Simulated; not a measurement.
# In2Te3: from the listed structure to its properties

This session takes In2Te3 and sets out to relax cell and atoms, compute bands, density of states and charges and compare with the cell as listed.

Program: an electronic-structure code. Level of theory: DFT PBE, scalar-relativistic, plane waves, PAW. These are calculated values, not measurements.

### 1 Starting point

The structure is trigonal, space group R-3m (No. 166). Conventional cell: a = 4.348 Å, b = 4.348 Å, c = 29.367 Å, α = 90.00°, β = 90.00°, γ = 120.00°. In (site symmetry 3m) has 6 Te at 2.93 to 3.20 Å as nearest neighbours. Around Te (site symmetry 3m) lie 3 In at 2.93 Å. Te (site symmetry -3m) is surrounded by 6 In at 3.20 Å.

Coordinates:

```
CELL_PARAMETERS angstrom
2.17410 1.25522 9.78902
-2.17410 1.25522 9.78902
0.00000 -2.51043 9.78902
ATOMIC_POSITIONS crystal
In 0.59929 0.59929 0.59929
In 0.40071 0.40071 0.40071
Te 0.21449 0.21449 0.21449
Te 0.78551 0.78551 0.78551
Te 0.00000 0.00000 0.00000
```

The structure comes from the Materials Project (structure only).

### 2 Probe: one point at the start

The input, input.yaml:

```yaml
crystal:
  lattice:
    - [2.1740986131, 1.2552164195, 9.7890239315]
    - [-2.1740986131, 1.2552164195, 9.7890239315]
    - [0.0, -2.5104328391, 9.7890239315]
  atoms:
    - { symbol: In, position: [0.599292, 0.599292, 0.599292] }
    - { symbol: In, position: [0.400708, 0.400708, 0.400708] }
    - { symbol: Te, position: [0.214486, 0.214486, 0.214486] }
    - { symbol: Te, position: [0.785514, 0.785514, 0.785514] }
    - { symbol: Te, position: [0.0, 0.0, 0.0] }
basis:
  ecutwfc: 420
kpoints:
  mp_grid: { grid: [6, 6, 6] }
hamiltonian:
  xc: pbe
scf:
  occupations: { method: gaussian, width: 0.1 }
output:
  forces: true
  stress: true
  eigenvalues: true
```

Launch:

```
dft run input.yaml --threads 1 --pin off --max-ram 2560MiB --backend cpu --events-out ev --progress --plain --runs-dir out
```

The log of the run, cut to the lines that bear on the results:

```text
[...]
SCF converged after 7 iterations
Free energy (F): -32136.783989 eV
[...]
E sigma→0 (E₀):  -32136.781161 eV
Entropy (-TS):   -0.005655 eV (-1.131 meV/atom)
Fermi energy:    8.184333 eV
[...]
--- Forces (eV/Å), atoms counted from 1 ---
  atom   1  In     0.00000000    -0.00000000     0.02167308
  atom   2  In     0.00000000     0.00000000    -0.02167308
  atom   3  Te     0.00000000    -0.00000000     0.04681418
  atom   4  Te     0.00000000     0.00000000    -0.04681418
  atom   5  Te    -0.00000000    -0.00000000    -0.00000000
[...]
--- Stress (GPa, compression-positive) ---
       -0.141510       0.000000       0.000000
        0.000000      -0.141510       0.000000
        0.000000       0.000000      -0.402240
  P = ⅓ Tr σ = -0.2284 GPa (-2.284 kbar)
--- Band table (eV; the first three rows and the last of 32) ---
[...]
```

Run time: 5.6 s. Hardware: 1 thread of AMD EPYC 9R45 (Zen 5), shared host; peak memory 0.55 GiB.

The probe gives pressure -0.2 GPa, largest force 0.05 eV/Å, gap on this mesh none (metal). The gap decides the next run's mesh: 9×9×9 points.

### 3 The relaxation

input.yaml, as its differences from that of step 2:

```diff
@@ -14,3 +14,3 @@
 kpoints:
-  mp_grid: { grid: [6, 6, 6] }
+  mp_grid: { grid: [9, 9, 9] }
 hamiltonian:
@@ -23 +23,10 @@
   eigenvalues: true
+  write_density: true
+  write_potential: true
+  elf: true
+  volumetric_format: npy
+relax:
+  adjacent_minimum: "off"
+  f_tol: 0.005
+  max_steps: 80
+  cell: { stress_tol: 0.05 }
```

Launch:

```
dft run input.yaml --threads 1 --pin off --max-ram 2560MiB --backend cpu --events-out ev --progress --plain --runs-dir out
```

The log of the run:

```text
Warning: RAYON_NUM_THREADS=1 ignored (pool sized by the plan → 1); use --threads N
basis.fft_grid_basis auto: the FFT boxes are laid along the combinations [[1, -1, 0], [0, 1, 0], [0, -1, 1]] of the cell's own vectors, 4.348, 10.106 and 4.348 Å long. The dense box has 30×72×30 points. Along the cell's own vectors, as sized, it would have 72×72×72, 5.76 times as many. Of the 12 symmetry operations that the crystal satisfies within crystal.symmetry.tolerance (time reversal apart; of a slab, those that keep its plane) the dense box along the cell's own vectors carries 12, and the one as laid loses 8 of those. basis.fft_grid_basis: typed keeps the cell's own vectors: state it where this run's energies or levels are differenced outside the engine with another run's, or held beside a run that keeps those vectors. Those combinations have planes normal to reciprocal vector 3, as the cell's own vectors have. Each planar average written beside output.write_density, output.write_potential has a row for each plane of the box: 30. The volumetric files lie along those combinations, not along the cell's own vectors: a cube or XSF file states them, and fields.json those of NumPy files.
Engine: dft, x86_64-unknown-linux-gnu
Pseudopotentials: kind: paw
Pseudopotential: In, paw, valence charge 13, recommended cutoff 420 eV (normal), In.paw
Pseudopotential: Te, paw, valence charge 16, recommended cutoff 420 eV (normal), Te.paw
Functional definition: PBE
  parameter kappa = 0.804
  parameter beta = 0.06672455060314922
  exchange = pbe_x(kappa = kappa, mu = beta*pi^2/3)
  correlation = pbe_c(beta = beta)
Crystal: 5 atoms, lattice volume = 160.283 Å³
Basis set: ecut = 420 eV, 3171 PW (Γ), FFT grids on a1−a2, a2, −a2+a3, exchange–correlation on 60×144×60 points (8 copies of the dense FFT grid, shifted against one another)
Bands: 45, of which v1, the nominal top of the filled ones, is band 37 counted from 1 (36 counted from 0)
Symmetry: 12 space group operations
Space group: R-3m (ITA 166), of the structure as read, at distance tolerance 5.4e-5 Å
k-points: 85 of 729
Non-local potential: In, projectors of the file, l = 0: 2, l = 1: 2, l = 2: 2, l = 3: 2
Non-local potential: Te, projectors of the file, l = 0: 2, l = 1: 2, l = 2: 2, l = 3: 2
PAW form: soft (Blöchl's): semilocal exchange-correlation on the pseudo side does not see the compensation charge
PAW one-centre angular grid: In, 590 points (default); XC on 64 Gauss nodes
PAW one-centre angular grid: Te, 590 points (default); XC on 64 Gauss nodes
Initial density: superposition of atomic densities (neutral atoms: chi_scale 0, normalization atom), corrected by the library's trained network
Initial wavefunctions: pseudopotential atomic-orbital guess
Functional: x = pbe(κ = 0.804, μ = 0.2195149727645171), c = pbe(β = 0.06672455060314922)
SCF iter   1: F=—  HF=-32136.801861 eV  |F-HF|=—  |Δ(HF+E_count)|=         —  Δρ=1.30e-3  dr2=6.90e-3  ethr=1.77e-3  ⟨swp⟩=7.4  Hψ=15481  notcnv=0  defer=21
preconditioner: auto → LDOS  [metal: Δε(μ)=0.045 eV  Ē_g=12.788 eV  σ=0.100 eV  W_gap=0.25  n_scr=42 (ndim 8)  ℏωp=19.5 eV  f_vac=0.022  D(μ)=1.51/eV (n_scr^D=4)  β→1.0]
SCF iter   2: F=—  HF=-32136.797844 eV  |F-HF|=—  |Δ(HF+E_count)|=   4.02e-3  Δρ=9.98e-4  dr2=1.98e-3  ethr=9.33e-6  ⟨swp⟩=2.0  Hψ=7252  notcnv=0  defer=46
SCF iter   3: F=—  HF=-32136.797121 eV  |F-HF|=—  |Δ(HF+E_count)|=   7.24e-4  Δρ=2.51e-4  dr2=1.88e-4  ethr=2.68e-6  ⟨swp⟩=2.0  Hψ=6348  notcnv=0  defer=46
SCF iter   4: F=—  HF=-32136.797084 eV  |F-HF|=—  |Δ(HF+E_count)|=   3.68e-5  Δρ=7.08e-5  dr2=6.35e-6  ethr=2.54e-7  ⟨swp⟩=2.0  Hψ=6350  notcnv=0  defer=46
SCF iter   5: F=—  HF=-32136.797078 eV  |F-HF|=—  |Δ(HF+E_count)|=   5.90e-6  Δρ=1.40e-5  dr2=2.72e-7  ethr=8.58e-9  ⟨swp⟩=2.0  Hψ=6354  notcnv=0  defer=46
SCF iter   6: F=-32136.797078 eV  HF=-32136.797078 eV  |F-HF|=2.26e-8  |Δ(HF+E_count)|=   2.82e-7  Δρ=4.69e-6  dr2=4.21e-8  ethr=1.35e-10  ⟨swp⟩=15.0  Hψ=30350  notcnv=0
SCF 1 converged in 6 iterations: F = -32136.797078 eV  dr2 = 4.21e-8
relax step   1: F+E_penalty+E_count = -32136.79707818 eV  Δ(F+E_penalty+E_count) = +0.000e0 eV  max|allowed force component| = 3.930e-2 eV/Å  Δτ_max = 0.0000 Å  P = -0.261 GPa  Ω = 160.283 Å³  (6 SCF iters, dr2 threshold 1.00e-7 eV, accepted)
Crystal: 5 atoms, lattice volume = 159.685 Å³
Basis set: ecut = 420 eV, 3147 PW (Γ), FFT grids on a1−a2, a2, −a2+a3, exchange–correlation on 60×144×60 points (8 copies of the dense FFT grid, shifted against one another)
Initial density: handed on by an earlier stage of this run
Initial wavefunctions: those handed on with the density
iter 1 solved again at ethr=2.35e-6 eV; its pass at ethr=3.10e-3 eV (dr2=1.74e-3 eV) is discarded
SCF iter   1: F=—  HF=-32136.797584 eV  |F-HF|=—  |Δ(HF+E_count)|=         —  Δρ=1.34e-3  dr2=1.70e-3  ethr=2.35e-6  ⟨swp⟩=2.9  Hψ=18109  notcnv=0
preconditioner: auto → LDOS  [metal: Δε(μ)=0.039 eV  Ē_g=12.816 eV  σ=0.100 eV  W_gap=0.21  n_scr=42 (ndim 8)  ℏωp=19.5 eV  f_vac=0.022  D(μ)=1.45/eV (n_scr^D=2)  β→1.0]
SCF iter   2: F=—  HF=-32136.797488 eV  |F-HF|=—  |Δ(HF+E_count)|=   9.51e-5  Δρ=7.00e-4  dr2=8.95e-4  ethr=2.30e-6  ⟨swp⟩=2.0  Hψ=6552  notcnv=0
SCF iter   3: F=—  HF=-32136.797141 eV  |F-HF|=—  |Δ(HF+E_count)|=   3.48e-4  Δρ=1.65e-4  dr2=4.84e-5  ethr=1.21e-6  ⟨swp⟩=2.0  Hψ=6546  notcnv=0
SCF iter   4: F=—  HF=-32136.797125 eV  |F-HF|=—  |Δ(HF+E_count)|=   1.60e-5  Δρ=2.89e-5  dr2=1.56e-6  ethr=6.54e-8  ⟨swp⟩=2.0  Hψ=6450  notcnv=0
SCF iter   5: F=-32136.797125 eV  HF=-32136.797125 eV  |F-HF|=4.00e-8  |Δ(HF+E_count)|=   5.63e-9  Δρ=7.98e-6  dr2=7.87e-8  ethr=3.65e-10  ⟨swp⟩=12.4  Hψ=28793  notcnv=0
SCF 2 converged in 5 iterations: F = -32136.797125 eV  dr2 = 7.87e-8
  Residual-converged pass: ⟨swp⟩=1.0  Hψ=4166  notcnv=0  max |occ|·‖R‖ = 7.1e-9 eV (tolerance 1.0e-8 eV)  dr2=7.87e-8  dr2_onsite=5.67e-9  max |Δocc| = 2.9e-10
relax step   2: F+E_penalty+E_count = -32136.79712496 eV  Δ(F+E_penalty+E_count) = -4.678e-5 eV  max|allowed force component| = 4.291e-2 eV/Å  Δτ_max = 0.0297 Å  P = +0.099 GPa  Ω = 159.685 Å³  energy of the carried Pulay correction = +1.196e-4 eV  (5 SCF iters, dr2 threshold 2.70e-7 eV, rejected (line search))
Crystal: 5 atoms, lattice volume = 159.612 Å³
iter 1 solved again at ethr=8.26e-7 eV; its pass at ethr=3.10e-3 eV (dr2=6.11e-4 eV) is discarded
SCF iter   1: F=—  HF=-32136.798640 eV  |F-HF|=—  |Δ(HF+E_count)|=         —  Δρ=7.84e-4  dr2=6.42e-4  ethr=8.26e-7  ⟨swp⟩=3.0  Hψ=18332  notcnv=0
preconditioner: auto → LDOS  [metal: Δε(μ)=0.043 eV  Ē_g=12.803 eV  σ=0.100 eV  W_gap=0.24  n_scr=42 (ndim 8)  ℏωp=19.5 eV  f_vac=0.021  D(μ)=1.45/eV (n_scr^D=2)  β→1.0]
SCF iter   2: F=—  HF=-32136.798621 eV  |F-HF|=—  |Δ(HF+E_count)|=   1.86e-5  Δρ=4.42e-4  dr2=3.81e-4  ethr=8.26e-7  ⟨swp⟩=2.0  Hψ=6552  notcnv=0
SCF iter   3: F=—  HF=-32136.798478 eV  |F-HF|=—  |Δ(HF+E_count)|=   1.43e-4  Δρ=9.44e-5  dr2=1.61e-5  ethr=5.15e-7  ⟨swp⟩=2.0  Hψ=6548  notcnv=0
SCF iter   4: F=—  HF=-32136.798471 eV  |F-HF|=—  |Δ(HF+E_count)|=   6.68e-6  Δρ=1.60e-5  dr2=4.35e-7  ethr=2.18e-8  ⟨swp⟩=2.0  Hψ=6549  notcnv=0
SCF iter   5: F=—  HF=-32136.798470 eV  |F-HF|=—  |Δ(HF+E_count)|=   1.26e-6  Δρ=4.63e-6  dr2=3.09e-8  ethr=5.88e-10  ⟨swp⟩=2.0  Hψ=5703  notcnv=0
SCF iter   6: F=—  HF=-32136.798470 eV  |F-HF|=—  |Δ(HF+E_count)|=   1.49e-8  Δρ=1.07e-6  dr2=2.04e-9  ethr=4.17e-11  ⟨swp⟩=2.1  Hψ=5703  notcnv=0
SCF iter   7: F=—  HF=-32136.798470 eV  |F-HF|=—  |Δ(HF+E_count)|=   1.08e-9  Δρ=3.11e-7  dr2=1.27e-10  ethr=2.75e-12  ⟨swp⟩=2.0  Hψ=6552  notcnv=0
SCF iter   8: F=-32136.798470 eV  HF=-32136.798470 eV  |F-HF|=1.46e-11  |Δ(HF+E_count)|=  1.46e-11  Δρ=6.78e-8  dr2=4.35e-12  ethr=1.00e-12  ⟨swp⟩=7.5  Hψ=17951  notcnv=0
SCF 3 converged in 8 iterations: F = -32136.798470 eV  dr2 = 4.35e-12
relax step   3: F+E_penalty+E_count = -32136.79847005 eV  Δ(F+E_penalty+E_count) = -1.392e-3 eV  max|allowed force component| = 1.501e-3 eV/Å  Δτ_max = 0.0114 Å  P = -0.009 GPa  Ω = 159.612 Å³  energy of the carried Pulay correction = +1.343e-4 eV  (8 SCF iters, accepted)
Initial wavefunctions: pseudopotential atomic-orbital guess (no wavefunctions were taken with the density)
iter 1 solved again at ethr=4.07e-7 eV; its pass at ethr=3.10e-3 eV (dr2=3.01e-4 eV) is discarded
SCF iter   1: F=—  HF=-32136.798332 eV  |F-HF|=—  |Δ(HF+E_count)|=         —  Δρ=5.66e-6  dr2=9.35e-9  ethr=4.07e-7  ⟨swp⟩=3.0  Hψ=25281  notcnv=0
eigensolver tolerance schedule: the retry pair's looser diagonalisation over-reported the residual by 32233.62 of it (diagonalisation noise at an unbounded share of the residual, at the tolerance the schedule requests for it); recorded, not acted on — ethr = c·dr2/N_el stays at c = 1.0e-1
preconditioner: auto → LDOS  [metal: Δε(μ)=0.043 eV  Ē_g=12.803 eV  σ=0.100 eV  W_gap=0.24  n_scr=42 (ndim 8)  ℏωp=19.5 eV  f_vac=0.020  D(μ)=1.44/eV (n_scr^D=2)  β→1.0]
SCF iter   2: F=—  HF=-32136.798329 eV  |F-HF|=—  |Δ(HF+E_count)|=   3.28e-6  Δρ=2.09e-6  dr2=6.92e-9  ethr=1.26e-11  ⟨swp⟩=3.5  Hψ=10186  notcnv=0
SCF iter   3: F=—  HF=-32136.798329 eV  |F-HF|=—  |Δ(HF+E_count)|=   2.72e-9  Δρ=7.54e-7  dr2=6.57e-10  ethr=9.36e-12  ⟨swp⟩=2.0  Hψ=6548  notcnv=0
SCF iter   4: F=-32136.798329 eV  HF=-32136.798329 eV  |F-HF|=2.55e-11  |Δ(HF+E_count)|=  2.80e-10  Δρ=1.35e-7  dr2=2.26e-11  ethr=1.00e-12  ⟨swp⟩=7.3  Hψ=23076  notcnv=0
SCF 4 converged in 4 iterations: F = -32136.798329 eV  dr2 = 2.26e-11
relax step   4: F+E_penalty+E_count = -32136.79832884 eV  Δ(F+E_penalty+E_count) = +1.412e-4 eV  max|allowed force component| = 1.498e-3 eV/Å  Δτ_max = 0.0000 Å  P = -0.009 GPa  Ω = 159.612 Å³  stress off target by 1.11e-2 GPa  SCF on the basis re-selected at this cell (its energy is not comparable with the rows above)  (4 SCF iters)
basis re-selected at this cell: Δ(F+E_penalty+E_count) = +1.412e-4 eV, ΔP = +0.000 GPa vs the last step (what re-selecting the basis moved, of the pressure what is left beyond the Pulay correction that the steps carried, after the strain that the cell walked since its last selection, with what the two solves' SCF thresholds leave and, on support functions, any second-order correction that the steps lacked; it is no measure of the basis error at this ecutwfc). This SCF's stress stands 1.11e-2 GPa from its target on what of the cell is left free (relax.cell.stress_tol is 5.00e-2 GPa) and its largest allowed force component is 1.50e-3 eV/Å (relax.f_tol is 5.00e-3 eV/Å): within both
SCF converged after 4 iterations
Free energy (F): -32136.798329 eV
Harris-Foulkes:  -32136.798329 eV  (|F-HF|=2.55e-11)
Internal energy: -32136.791137 eV  (E = F + TS)
E sigma→0 (E₀):  -32136.794733 eV
Entropy (-TS):   -0.007191 eV (-1.438 meV/atom)
Fermi energy:    8.261555 eV
--- Per-component energies (eV) ---
  E_band       = -877.277894
  E_kinetic    = 1024.609183
  E_local      = -6269.475355  (includes V_loc(G=0)·N_el)
  E_nonlocal   = -195.573487
  E_hartree    = 3410.143743
  E_xc         = -801.567118
  E_vxc        = -508.531450  (∫ρ·V_xc dr)
  E_paw        = -22298.102685  (= ΣΔE_a)
  E_vpaw       = -1748.593398  (= ΣTr[D̂ρ^β])
  E_aug_tail   = -0.000497  (compensation charges beyond the density's cutoff)
  E_ewald      = -7006.824923
  E_smearing   = -0.007191  (= −TS)
  E_closure    = 0.000000  (closes the sum)
  Σ components = -32136.798329   (vs F -32136.798329, Δ=0.00e0)
--- Forces (eV/Å), atoms counted from 1 ---
  atom   1  In    -0.00000000    -0.00000000     0.00149804
  atom   2  In     0.00000000     0.00000000    -0.00149804
  atom   3  Te     0.00000000     0.00000000    -0.00107854
  atom   4  Te     0.00000000    -0.00000000     0.00107854
  atom   5  Te     0.00000000     0.00000000     0.00000000
  max |Σ_I F_I| component: 5.78e-19 eV/Å
--- Stress (GPa, compression-positive) ---
       -0.011092       0.000000       0.000000
        0.000000      -0.011092      -0.000000
        0.000000      -0.000000      -0.005089
  P = ⅓ Tr σ = -0.0091 GPa (-0.091 kbar)
--- Band table (eV; the first three rows and the last of 85) ---
  k-point 0: bands = ["-28.1381", "-28.1381", "-28.1289", "-28.1289", "-28.1252", "-28.0559", "-28.0559", "-28.0526", "-28.0520", "-28.0510", "-28.0510", "-28.0495", "-28.0495", "-28.0483", "-28.0483", "-6.1752", "-6.1752", "-6.1674", "-6.1674", "-6.1409", "-6.1388", "-6.1139", "-6.1139", "-6.1086", "-6.1086", "-3.5913", "-2.6661", "-2.5882", "3.2610", "4.1403", "7.4607", "7.4607", "7.5176", "7.5176", "7.9183", "7.9183", "8.2435", "8.5085", "10.5023", "10.6466", "11.5031", "11.5031", "12.2282", "12.9704", "12.9704"]
  k-point 1: bands = ["-28.1381", "-28.1380", "-28.1290", "-28.1290", "-28.1251", "-28.0558", "-28.0558", "-28.0524", "-28.0522", "-28.0510", "-28.0509", "-28.0495", "-28.0494", "-28.0483", "-28.0482", "-6.1906", "-6.1783", "-6.1733", "-6.1655", "-6.1369", "-6.1351", "-6.1149", "-6.1121", "-6.1102", "-6.1069", "-3.4985", "-2.6130", "-2.4836", "3.2537", "4.1370", "6.5549", "6.8980", "7.0451", "7.2122", "7.6404", "7.8194", "8.4390", "9.4281", "9.9220", "11.2508", "11.7965", "11.9089", "12.4970", "12.9595", "13.2209"]
  k-point 2: bands = ["-28.1381", "-28.1376", "-28.1291", "-28.1290", "-28.1249", "-28.0558", "-28.0558", "-28.0526", "-28.0520", "-28.0509", "-28.0508", "-28.0495", "-28.0490", "-28.0483", "-28.0480", "-6.2269", "-6.2040", "-6.1700", "-6.1615", "-6.1315", "-6.1279", "-6.1161", "-6.1113", "-6.1060", "-6.1016", "-3.2331", "-2.4325", "-2.2495", "3.1231", "3.9967", "5.6096", "5.8418", "6.4353", "6.6064", "7.1160", "7.9520", "8.3476", "8.9592", "10.2212", "11.5190", "12.3548", "12.4362", "12.8153", "13.1210", "13.2067"]
  k-point 84: bands = ["-28.1381", "-28.1380", "-28.1290", "-28.1289", "-28.1251", "-28.0558", "-28.0558", "-28.0524", "-28.0522", "-28.0510", "-28.0509", "-28.0495", "-28.0494", "-28.0483", "-28.0482", "-6.1900", "-6.1790", "-6.1732", "-6.1657", "-6.1365", "-6.1355", "-6.1149", "-6.1121", "-6.1101", "-6.1068", "-3.2792", "-3.1723", "-2.0904", "2.7310", "4.9488", "6.4588", "6.8128", "7.1834", "7.3105", "7.4421", "7.5853", "8.0323", "9.7947", "10.1956", "11.1044", "11.6751", "11.8472", "12.6157", "12.9584", "13.2970"]
--- Relaxed structure (3 steps of the walk, 2 accepted, 1 SCFs on fresh bases) ---
  F+E_penalty+E_count = -32136.79832884 eV   max|allowed force component| = 1.498e-3 eV/Å   (the final SCF, on the basis selected at the relaxed cell)
  cell:  # Å, volume = 159.6116 Å³
    - [2.17113288294256, 1.2535041543966923, 9.774643766065536]
    - [-2.17113288294256, 1.2535041543966923, 9.774643766065536]
    - [6.6899984912933115e-34, -2.5070083088433117, 9.774643766059134]
  atoms:
    - { symbol: In, position: [0.5996353935196074, 0.5996353935196074, 0.5996353935196075] }
    - { symbol: In, position: [0.4003646064803926, 0.4003646064803926, 0.4003646064803927] }
    - { symbol: Te, position: [0.21487286466739933, 0.21487286466739933, 0.21487286466739938] }
    - { symbol: Te, position: [0.7851271353326006, 0.7851271353326006, 0.7851271353326006] }
    - { symbol: Te, position: [-8.379525474462131e-32, -8.379525474462131e-32, 1.6759116530207957e-31] }
```

It took 68 s on 1 thread of AMD EPYC 9R45 (Zen 5), shared host; peak memory 0.79 GiB.

Step by step:

| step | energy from step 1 (eV/cell) | largest force component (eV/Å) | pressure (GPa) | volume (Å³) |
| --- | --- | --- | --- | --- |
| 1 | 0.0000 | 0.0393 | -0.26 | 160.28 |
| 2 | 0.0000 | 0.0429 | 0.10 | 159.68 |
| 3 | -0.0014 | 0.0015 | -0.01 | 159.61 |
| 4 | -0.0013 | 0.0015 | -0.01 | 159.61 |

Step 1 is the start. Step 4 repeats the geometry before it on a plane-wave basis chosen anew for that cell, so its energy need not be comparable with the rows above. Step 2 was tried and not accepted.

Lengths and angles in the start's conventional setting:

|  | before | after | change |
| --- | --- | --- | --- |
| a (Å) | 4.348 | 4.342 | -0.1 % |
| b (Å) | 4.348 | 4.342 | -0.1 % |
| c (Å) | 29.367 | 29.324 | -0.1 % |
| volume (Å³/atom) | 32.06 | 31.92 | -0.4 % |
| shortest distance (Å) | 2.930 | 2.926 | -0.2 % |
| space group (0.01 Å) | R-3m | R-3m | same |

The run keeps the 12 symmetry operations of the start, so it could not have lowered the symmetry.

The maps below are laid out on this run's own conventional cell (a, b, c = 4.342, 4.342, 29.324 Å).

Density in a lattice plane of the grid's cell (edges 4.34 and 29.32 Å, at 0.000 of the third edge), which holds In and Te.

Ten even steps from ' ' (0.01 e/Å³) to '@' (17.55 e/Å³):
```
            
            
            
==          
            
            
            
##..      ..
            
            
            
##..      ..
            
            
            
==          
            
            
            
@@..      ..
```
Columns run along the first of these edges and rows up along the second, over one cell in 6 and 20 even steps from the bottom left corner. Atoms in the plane (fractional): In at (0.00, 0.60), In at (0.00, 0.40), Te at (1.00, 0.21), Te at (1.00, 0.79), Te at (0.00, 0.00).

ELF in the same plane.

Ten even steps from ' ' (0.00) to '@' (0.68):
```
%%++------++
  ..%%@@%%..
::..==%%==..
..####  ####
**%%++::++%%
    ==**==  
::--##@@##--
  ----..----
::--%%@@%%--
    ..::..  
::--%%@@%%--
  ----..----
::--##@@##--
    ==**==  
**%%++::++%%
..####  ####
::..==%%==..
  ..%%@@%%..
%%++------++
++++%%..%%++
```
Columns run along the first of these edges and rows up along the second, over one cell in 6 and 20 even steps from the bottom left corner. Atoms in the plane (fractional): In at (0.00, 0.60), In at (0.00, 0.40), Te at (1.00, 0.21), Te at (1.00, 0.79), Te at (0.00, 0.00).

Both are smooth fields of the valence electrons: close to the nuclei they are not physical.

Outside the cores ELF peaks at 0.72 beside Te, off the lines to its neighbours, 1.3 Å from Te; 0.70 on the Te–In line, 1.3 Å from Te.

### 4 The same system, input altered

input.yaml, as its differences from that of step 3:

```diff
@@ -14,3 +14,3 @@
 kpoints:
-  mp_grid: { grid: [9, 9, 9] }
+  mp_grid: { grid: [9, 8, 10] }
 hamiltonian:
@@ -19,10 +19,7 @@
   occupations: { method: gaussian, width: 0.1 }
+  max_iter: 75
 output:
   forces: true
+  eigenvalues: true
   stress: true
-  eigenvalues: true
-  write_density: true
-  write_potential: true
-  elf: true
-  volumetric_format: npy
 relax:
```

Launch:

```
dft run input.yaml --threads 1 --pin off --max-ram 2560MiB --backend cpu --events-out ev --progress --plain --runs-dir out
```

The log of the run, cut to the lines that bear on the results:

```text
Warning: crystal.symmetry: narrowed to the stabiliser of the k-point mesh — unitary ops 12 → 2; excluded 10 operations that carry a point of the 9×8×10 mesh (shift [0, 0, 0]) off the mesh (the run samples exactly the mesh kpoints.mp_grid names, as under crystal.symmetry.detect: false, and [...]
Warning: RAYON_NUM_THREADS=1 ignored (pool sized by the plan → 1); use --threads N
[...]
[... 3 set-up lines as earlier in the session ...]
[...]
  cell:  # Å, volume = 159.2640 Å³
    - [2.1697504404321872, 1.2534141614959287, 9.752542852246949]
    - [-2.1714372989436246, 1.2524125066506835, 9.753045935127645]
    - [-0.0017108877975241664, -2.5087045205504213, 9.753163411833569]
  atoms:
    - { symbol: In, position: [0.5994478696914034, 0.5996525780846148, 0.5995921325975683] }
    - { symbol: In, position: [0.4005521303085972, 0.4003474219153859, 0.4004078674024322] }
    - { symbol: Te, position: [0.21438185749720595, 0.21489772942595156, 0.21453791847735562] }
    - { symbol: Te, position: [0.7856181425027945, 0.785102270574049, 0.7854620815226447] }
    - { symbol: Te, position: [0.0, 0.0, 0.0] }
```

Run time: 4.5 min. Hardware: 1 thread of AMD EPYC 9R45 (Zen 5), shared host; peak memory 1.8 GiB.

(Part 1 of 2 ends here.)
